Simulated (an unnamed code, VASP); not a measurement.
# InGaP2 (Ga0.51In0.49P, zinc blende alloy lattice matched to GaAs): VASP beside the unnamed code, part 2 of 3

Aim: how closely do two programs agree when they are given the same cell, functional and k mesh? The cell is invented: As first built, before any earlier steps moved the atoms or strained the cell (in the runner's words): 1x2x2 conventional cells of the GaP type (32 atoms: 16 P, 8 Ga, 8 In); Ga/In share their sites, the best of 600 random draws by like-pair counts in two shells; start lattice by linear mixing of the end members' cells; atoms moved at random by 0.02 A. It may not be a known or stable phase. Of the first pair: The structure shown is the end of the unnamed-code relaxation below.

VASP 6.6.1 and the unnamed code.

So far. Step 3 (VASP: single point, PBE, relaxed cell, pair 1): The run ends at a pressure of -0.02 GPa, with forces up to 0.0092 eV/Å.

**4. Comparison**

Known differences besides the potentials themselves: the cutoff is 520 eV in the unnamed code and 500 eV in VASP (PREC = Accurate, projectors in real space); the unnamed code's pressure holds a Pulay correction, VASP's none. Total energies have different zeros and are not compared.

The two programs side by side:

| quantity | unnamed code | VASP | difference |
| --- | --- | --- | --- |
| pressure (GPa) | 0.00 | -0.02 | +0.02 |
| gap on the k mesh (eV) | 1.578 | 1.575 | +0.004 |

The largest component of a force difference here is 9 meV/Å. A gap on the mesh is an upper bound, since the band edges may lie between its points.

**5. The unnamed code: relaxation, PBE with D3(BJ)**

This run makes the geometry at which the two programs are then compared. The cell compared in this pair holds 728.11 Å³, against 752.82 Å³ for the pair before.

The structure compared here is the end of the unnamed-code relaxation.

Contents of input.yaml:

```yaml
crystal:
  lattice:
    - [5.73103, 2.0e-05, 4.0e-05]
    - [5.0e-05, 11.46131, 0.01232]
    - [8.0e-05, 0.01232, 11.4611]
  atoms:
    - { symbol: P, position: [0.2502, 0.13936, 0.37388] }
    - { symbol: P, position: [0.23687, 0.37976, 0.13014] }
    - { symbol: P, position: [0.78364, 0.12635, 0.12387] }
    - { symbol: P, position: [0.73206, 0.36665, 0.36685] }
    - { symbol: P, position: [0.23691, 0.12013, 0.8705] }
    - { symbol: P, position: [0.25017, 0.36048, 0.62673] }
    - { symbol: P, position: [0.73209, 0.1332, 0.63374] }
    - { symbol: P, position: [0.78363, 0.37349, 0.87674] }
    - { symbol: P, position: [0.26497, 0.6165, 0.36686] }
    - { symbol: P, position: [0.25012, 0.87636, 0.11087] }
    - { symbol: P, position: [0.73204, 0.61649, 0.117] }
    - { symbol: P, position: [0.75786, 0.87664, 0.37358] }
    - { symbol: P, position: [0.25021, 0.62348, 0.88972] }
    - { symbol: P, position: [0.26492, 0.88338, 0.63378] }
    - { symbol: P, position: [0.75789, 0.6232, 0.62701] }
    - { symbol: P, position: [0.73203, 0.88337, 0.88358] }
    - { symbol: Ga, position: [0.00015, 0.00023, 0.99628] }
    - { symbol: Ga, position: [0.00018, 0.25391, 0.25001] }
    - { symbol: Ga, position: [0.00017, 0.24592, 0.75061] }
    - { symbol: Ga, position: [0.49815, 0.005, 0.75535] }
    - { symbol: Ga, position: [0.49785, 0.24993, 0.5003] }
    - { symbol: Ga, position: [0.00019, 0.49962, 0.00429] }
    - { symbol: Ga, position: [0.49814, 0.49489, 0.24525] }
    - { symbol: Ga, position: [0.49778, 0.74994, 0.00031] }
    - { symbol: In, position: [0.50075, 0.00461, 0.2456] }
    - { symbol: In, position: [0.50168, 0.24995, 0.00034] }
    - { symbol: In, position: [0.00017, 0.00878, 0.50513] }
    - { symbol: In, position: [0.00011, 0.74507, 0.24143] }
    - { symbol: In, position: [0.00019, 0.49105, 0.49544] }
    - { symbol: In, position: [0.00011, 0.75475, 0.75919] }
    - { symbol: In, position: [0.50079, 0.49521, 0.75497] }
    - { symbol: In, position: [0.50095, 0.74995, 0.50033] }
kpoints:
  mp_grid: { grid: [3, 2, 2], shift: [0.0, 0.5, 0.5] }
hamiltonian:
  xc: pbe
  dispersion: d3bj
scf:
  occupations: { method: fermi_dirac, width: 0.01 }
output:
  forces: true
  stress: true
relax:
  f_tol: 0.02
  max_steps: 25
  cell: { stress_tol: 0.1 }
```

The run is started by

```console
dft run input.yaml --threads 8 --pin off --max-ram 15360MiB --backend cpu --events-out ev --progress --plain --runs-dir out
```

Numbers of over 12 decimals in the logs are rounded to 6 here.

Output:

```text
[...]
Crystal: 32 atoms, lattice volume = 752.823 Å³
Basis set: ecut = 420 eV, 14755 PW (Γ), exchange–correlation on 80×160×160 points (8 copies of the dense FFT grid, shifted against one another)
Bands: 176, of which v1, the nominal top of the filled ones, is band 144 counted from 1 (143 counted from 0)
Symmetry: 1 space group operations
[...]
- { symbol: In, position: [0.501126, 0.249930, 0.00030776] }
    - { symbol: In, position: [-5.692004231481425e-5, 0.0092863, 0.505359] }
    - { symbol: In, position: [-6.772344739054304e-5, 0.744860, 0.240942] }
    - { symbol: In, position: [-5.553782043042296e-5, 0.490563, 0.495236] }
    - { symbol: In, position: [-6.70106173132166e-5, 0.754982, 0.759669] }
    - { symbol: In, position: [0.500127, 0.494954, 0.755270] }
    - { symbol: In, position: [0.500002, 0.749932, 0.500309] }
[key lines of the parts left out:]
SCF converged after 6 iterations
Free energy (F): -87157.788824 eV
Fermi energy:    7.828579 eV
P = ⅓ Tr σ = -0.0108 GPa (-0.108 kbar)
```

It took 28 s on 8 threads of Intel Xeon 6975P-C (Granite Rapids), shared host; peak memory 3.6 GiB.

**6. VASP: single point, PBE with D3(BJ), relaxed cell**

The same cell, functional, mesh and smearing now go to VASP, with its own data sets.

Contents of INCAR:

```
SYSTEM = InGaP2
PREC = Accurate
ENCUT = 500
EDIFF = 1E-06
NELM = 120
ISMEAR = -1
SIGMA = 0.01
LREAL = Auto
ALGO = Normal
GGA = PE
IVDW = 12
NBANDS = 168
LORBIT = 11
LWAVE = .FALSE.
LCHARG = .FALSE.
ISIF = 2
ISYM = 0
LASPH = .TRUE.
GGA_COMPAT = .FALSE.
EFERMI = MIDGAP
KPAR = 4
```

Contents of POSCAR:

```
InGaP2
1.0
    5.6670960000      0.0000050000      0.0000180000
    0.0000200000     11.3349400000      0.0159430000
    0.0000360000      0.0159420000     11.3349170000
P Ga In
16 8 8
Direct
    0.2503175000      0.1398400000      0.3738000000
    0.2368250000      0.3797000000      0.1300800000
    0.7843300000      0.1265475000      0.1236825000
    0.7315725000      0.3662875000      0.3665575000
    0.2368250000      0.1201500000      0.8705300000
    0.2503175000      0.3600100000      0.6268100000
    0.7315725000      0.1335625000      0.6340525000
    0.7843300000      0.3733025000      0.8769275000
    0.2652300000      0.6160525000      0.3664325000
    0.2503175000      0.8764300000      0.1103900000
    0.7315725000      0.6161775000      0.1166675000
    0.7582150000      0.8767975000      0.3734325000
    0.2503175000      0.6234200000      0.8902200000
    0.2652300000      0.8837975000      0.6341775000
    0.7582150000      0.6230525000      0.6271775000
    0.7315725000      0.8836725000      0.8839425000
    0.0000775000      0.0003400000      0.9961550000
    0.0000775000      0.2540750000      0.2498900000
    0.0000775000      0.2457750000      0.7507200000
    0.4988400000      0.0053100000      0.7556900000
    0.4985400000      0.2499250000      0.5003050000
    0.0000775000      0.4995100000      0.0044550000
    0.4988400000      0.4945400000      0.2449200000
    0.4985400000      0.7499250000      0.0003050000
    0.5001250000      0.0048975000      0.2453325000
    0.5011300000      0.2499250000      0.0003050000
    0.9999350000      0.0092900000      0.5053650000
    0.9999350000      0.7448650000      0.2409400000
    0.9999350000      0.4905600000      0.4952450000
    0.9999350000      0.7549850000      0.7596700000
    0.5001250000      0.4949525000      0.7552775000
    0.5000000000      0.7499250000      0.5003050000
```

Contents of KPOINTS:

```
Points of the shifted mesh
12
Reciprocal
 0.0000000000  0.2500000000  0.2500000000 1
 0.0000000000  0.2500000000  0.7500000000 1
 0.0000000000  0.7500000000  0.2500000000 1
 0.0000000000  0.7500000000  0.7500000000 1
 0.3333333333  0.2500000000  0.2500000000 1
 0.3333333333  0.2500000000  0.7500000000 1
 0.3333333333  0.7500000000  0.2500000000 1
 0.3333333333  0.7500000000  0.7500000000 1
 0.6666666667  0.2500000000  0.2500000000 1
 0.6666666667  0.2500000000  0.7500000000 1
 0.6666666667  0.7500000000  0.2500000000 1
 0.6666666667  0.7500000000  0.7500000000 1
```

PAW data sets: P, Ga_d and In_d (PBE family, release 64).

The run is started by

```console
mpirun -np 4 vasp_std
```

Output:

```text
[... set-up lines as in an earlier step ...]
 entering main loop
       N       E                     dE             d eps       ncg     rms          rms(c)
DAV:   1     0.363126153643E+04    0.36313E+04   -0.11523E+05  4152   0.222E+03
DAV:   2     0.756922757869E+03   -0.28743E+04   -0.27903E+04  4032   0.661E+02
DAV:   3    -0.310583686118E+02   -0.78798E+03   -0.74290E+03  4704   0.273E+02
DAV:   4    -0.136664201454E+03   -0.10561E+03   -0.10241E+03  4944   0.916E+01
[...]
DAV:  14    -0.139506527743E+03   -0.47566E-04   -0.53339E-04  6224   0.100E-01    0.148E-02
DAV:  15    -0.139506532604E+03   -0.48613E-05   -0.52188E-05  5768   0.293E-02    0.205E-02
DAV:  16    -0.139506532212E+03    0.39171E-06   -0.33474E-06  3280   0.168E-02
   1 F= -.14954450E+03 E0= -.14954450E+03  d E =0.000000E+00
```

Parts of OUTCAR (step 6):

```text
 Edisp (eV)  -10.03797

  Total      -0.24758    -0.27185    -0.28121     0.00032    -0.06244    -0.00697
  in kB      -0.54479    -0.59819    -0.61878     0.00070    -0.13740    -0.01533
  external pressure =       -0.59 kB  Pullay stress =        0.00 kB

 POSITION                                       TOTAL-FORCE (eV/Angst)
 -----------------------------------------------------------------------------------
      1.41859      1.59104      4.23923        -0.003450     -0.009029     -0.001325
      1.34212      4.30595      1.48050        -0.007629      0.005792      0.006172
      4.44488      1.43638      1.40396         0.005748     -0.005367      0.008341
      4.14591      4.15769      4.16075         0.006601      0.007163      0.001040
      1.34214      1.37577      9.86931        -0.006806     -0.007479     -0.007925
      1.41860      4.09069      7.11058        -0.003706      0.008830      0.004467
      4.14592      1.52403      7.18908         0.005726     -0.005411     -0.002368
      4.44491      4.24535      9.94587         0.006648      0.007313     -0.006566
      1.50311      6.98876      4.16331        -0.001787      0.010825      0.011313
      1.41859      9.93604      1.26524        -0.004135      0.003194      0.010175
      4.14591      6.98620      1.33225         0.005525      0.002302      0.005696
      4.29691      9.94440      4.24682         0.000880     -0.000387      0.004284
      1.41862      7.08062     10.10051        -0.005285     -0.003073     -0.007498
      1.50312     10.02790      7.20244        -0.002001     -0.011754     -0.011860
[...]
-----------------------------------------------------------------------------------
    total drift:                                0.017259     -0.002226     -0.014781

  FREE ENERGIE OF THE ION-ELECTRON SYSTEM (eV)
  ---------------------------------------------------
  free  energy   TOTEN  =      -149.5444978058 eV

  energy  without entropy=     -149.5444978058  energy(sigma->0) =     -149.54449781

[... 1 part as in an earlier step ...]

[... 2 further parts left out ...]
[key lines of the parts left out:]
E-fermi :   5.7504
```

The run ends at a pressure of -0.06 GPa, with forces up to 0.021 eV/Å.

**7. Side by side**

What differs besides the data sets and the points named for the pairs above, as far as they apply: the cutoff is 420 eV in the unnamed code and 500 eV in VASP (PREC = Accurate, projectors in real space). Total energies have different zeros and are not compared.

Compared:

| quantity | unnamed code | VASP | difference |
| --- | --- | --- | --- |
| pressure (GPa) | -0.01 | -0.06 | +0.05 |
| gap on the k mesh (eV) | 1.653 | 1.649 | +0.004 |

The largest component of a force difference here is 8 meV/Å. A gap on the mesh is an upper bound, since the band edges may lie between its points.

**8. The unnamed code: relaxation, PBE**

The two programs are compared at the cell with which this relaxation starts, whose forces are those of its first step. The cell compared in this pair holds 722.08 Å³, against 728.11 Å³ for the pair before.

The structure compared here is the start of the unnamed-code relaxation; VASP solves that cell, so the two are compared at the walk's first step.

Contents of input.yaml:

```yaml
crystal:
  lattice:
    - [5.65164, 0.0, 0.0]
    - [0.0, 11.30329, 0.0]
    - [0.0, 0.0, 11.30329]
  atoms:
    - { symbol: P, position: [0.24057, 0.12607, 0.37456] }
    - { symbol: P, position: [0.24468, 0.37623, 0.12491] }
    - { symbol: P, position: [0.76044, 0.12107, 0.12358] }
    - { symbol: P, position: [0.75018, 0.37432, 0.37615] }
    - { symbol: P, position: [0.25315, 0.12585, 0.87512] }
    - { symbol: P, position: [0.24754, 0.37532, 0.62658] }
    - { symbol: P, position: [0.75043, 0.12129, 0.62799] }
    - { symbol: P, position: [0.74825, 0.37656, 0.87412] }
    - { symbol: P, position: [0.25384, 0.62443, 0.37765] }
    - { symbol: P, position: [0.25464, 0.87387, 0.11984] }
    - { symbol: P, position: [0.75124, 0.62326, 0.12675] }
    - { symbol: P, position: [0.75135, 0.87435, 0.37333] }
    - { symbol: P, position: [0.24701, 0.62761, 0.87671] }
    - { symbol: P, position: [0.24925, 0.87558, 0.62664] }
    - { symbol: P, position: [0.74936, 0.62181, 0.62795] }
    - { symbol: P, position: [0.74888, 0.87393, 0.87506] }
    - { symbol: Ga, position: [0.99664, 0.99809, 0.00041] }
    - { symbol: Ga, position: [0.99752, 0.25077, 0.25073] }
    - { symbol: Ga, position: [0.00704, 0.24955, 0.75018] }
    - { symbol: Ga, position: [0.49812, 0.00214, 0.75089] }
    - { symbol: Ga, position: [0.50141, 0.25338, 0.50054] }
    - { symbol: Ga, position: [0.00102, 0.49771, 0.99694] }
    - { symbol: Ga, position: [0.49825, 0.50021, 0.2481] }
    - { symbol: Ga, position: [0.49668, 0.75138, 0.99903] }
    - { symbol: In, position: [0.498, 0.99943, 0.2481] }
    - { symbol: In, position: [0.50313, 0.25257, 0.00188] }
    - { symbol: In, position: [0.00553, 0.99655, 0.50165] }
    - { symbol: In, position: [0.99962, 0.75249, 0.2489] }
    - { symbol: In, position: [0.00298, 0.50321, 0.50115] }
    - { symbol: In, position: [0.00061, 0.74979, 0.75102] }
    - { symbol: In, position: [0.49951, 0.49803, 0.7512] }
    - { symbol: In, position: [0.5061, 0.75081, 0.50202] }
kpoints:
  mp_grid: { grid: [3, 2, 2], shift: [0.0, 0.5, 0.5] }
hamiltonian:
  xc: pbe
scf:
  occupations: { method: fermi_dirac, width: 0.01 }
output:
  forces: true
  stress: true
relax:
  f_tol: 0.02
  max_steps: 45
  cell: { stress_tol: 0.1 }
```

The run is started by

```console
dft run input.yaml --threads 8 --pin off --max-ram 15360MiB --backend cpu --events-out ev --progress --plain --runs-dir out
```

Output:

```text
[...]
Crystal: 32 atoms, lattice volume = 722.078 Å³
Basis set: ecut = 420 eV, 14135 PW (Γ), exchange–correlation on 80×160×160 points (8 copies of the dense FFT grid, shifted against one another)
Bands: 176, of which v1, the nominal top of the filled ones, is band 144 counted from 1 (143 counted from 0)
Symmetry: 1 space group operations
[...]
- { symbol: In, position: [0.500749, 1.004615, 0.245596] }
    - { symbol: In, position: [0.501675, 0.249946, 0.000336512] }
    - { symbol: In, position: [0.000169596, 1.008784, 0.505134] }
    - { symbol: In, position: [1.000106, 0.745071, 0.241430] }
    - { symbol: In, position: [0.000191429, 0.491049, 0.495438] }
    - { symbol: In, position: [0.000114683, 0.754752, 0.759189] }
    - { symbol: In, position: [0.500794, 0.495212, 0.754969] }
    - { symbol: In, position: [0.500954, 0.749948, 0.500329] }
[key lines of the parts left out:]
SCF converged after 7 iterations
Free energy (F): -87147.929929 eV
Fermi energy:    7.371926 eV
P = ⅓ Tr σ = 0.0083 GPa (0.083 kbar)
```

It took 36 s on 8 threads of Intel Xeon 6975P-C (Granite Rapids), shared host; peak memory 3.6 GiB.

(Continued in part 3 of 3.)

[Lines on the potential files, build, host, timing and source positions are cut from VASP's logs without a mark.]

[Logs are printed without paths, hosts, clocks, repeated set-up lines and the standing remarks that a program may print on its own settings, such as how far it seeks lower states.]

[Hosts, paths, dates, database ids (printed as entryN), source tags and the programs' standing remarks are cut or masked in the printed files.]

[VASP runs that did not converge can be left out without a line of their own.]
